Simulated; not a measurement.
# Si: from supercell energies to defect levels (S on the Si site)

Theory: DFT PBE, scalar-relativistic, plane waves, PAW. (420 eV cutoff, 2×2×2 k-mesh, shifted by half a step, Gaussian smearing of 0.01 eV, collinear spin in charge +1 alone)

Host crystal, relaxed:

```cif
data_structure
_symmetry_space_group_name_H-M 'P 1'
_symmetry_Int_Tables_number 1
_cell_length_a 3.8679
_cell_length_b 3.8679
_cell_length_c 3.8679
_cell_angle_alpha 60.000
_cell_angle_beta 60.000
_cell_angle_gamma 60.000
_cell_volume 40.92
loop_
_atom_site_label
_atom_site_type_symbol
_atom_site_fract_x
_atom_site_fract_y
_atom_site_fract_z
_atom_site_occupancy
Si1 Si 0.75000 0.75000 0.75000 1
Si2 Si 0.50000 0.50000 0.50000 1
```

The S on the Si site was set at (0.750, 0.750, 0.750) of the host cell, in a supercell of 32 sites (655 Å³), relaxed at fixed cell in each charge q, from a start with the atoms near it displaced at random. The host's Kohn–Sham gap is 0.61 eV and its static dielectric constant 13.0 (mean). For each charge: the supercell's free energy over the neutral one with q electrons exchanged at the valence band top, F(q) − F(0) + qE_v; the image-charge term; and the term that aligns the potential far from the defect with the host's.

```
 q F(q) − F(0) + qE_v (eV) image charge (eV) alignment (eV)
+2                   -0.900              0.738          -0.084
+1                   -0.467              0.184           0.014
 0                    0.000              0.000           0.000
```

Problem. Add the terms and find the levels between neighbouring charges, ε(q/q′) = [A(q′) − A(q)]/(q − q′), with and without the two corrections.

Solution. A(q): -0.246 eV for +2, -0.269 eV for +1, 0.000 eV for 0.
```tsv
level	corrected (eV over E_v)	uncorrected (eV)
(+2/+1)	-0.02	0.43
(+1/0)	0.27	0.47
```

As a check, a point charge in a simple cubic cell of this volume has q²αe²/(2εL) = 0.181 q² eV (e² = 14.40 eV Å, α = 2.837, L = 8.68 Å); the shape of the real cell can change it somewhat. The term grows as q², so it pushes donor levels down and acceptor levels up. The program doubts the alignment for q = +2, +1, so levels beside it are uncertain by about that term.

Problem. Which of these charges is lowest with the Fermi level at the valence band top, at mid-gap and at the conduction band bottom?

Solution. The line A(q) + qE_F that lies lowest gives the charge: +1 at E_F = 0.00 eV, 0 at E_F = 0.30 eV, 0 at E_F = 0.61 eV. (+2/+1) falls outside this Kohn–Sham gap, so the change of charge isn't reached within it; the real gap is usually wider and may hold a localised level, while a level that comes from a carrier in the host's bands only marks the band edge and moves with it. In charge +1 the cell has partly filled levels, from a carrier spread over the host's bands, a defect level that the small cell broadens into a band, or a degenerate defect level, so the levels beside it are doubtful. Charges beyond those computed could lie lower near the band edges.

Problem. The neutral defect forms at 1.00 eV with atoms taken from and returned to the elements. What are the formation energies at those three Fermi levels, and what share of sites would hold the defect at 1200 K with E_F at mid-gap, if the host still stood at that temperature?

Solution. E_f = E_f(0) + A(q) + qE_F = 0.73, 1.00, 1.00 eV. In the dilute limit the share is exp(−E_f/k_BT) = exp(−1.004/0.1034) = 6.1×10⁻⁵, leaving out degeneracy and vibrational entropy. Both elements stand at their elemental potentials, a limit that the host or competing compounds often put out of reach. The small cell and the narrow Kohn–Sham gap leave errors of tenths of an eV or more, which change the share by orders of magnitude.

Cost: 4 runs of about 16 core-minutes in all, on Intel Xeon Processor @ 2.10GHz (Emerald Rapids) (shared hosts).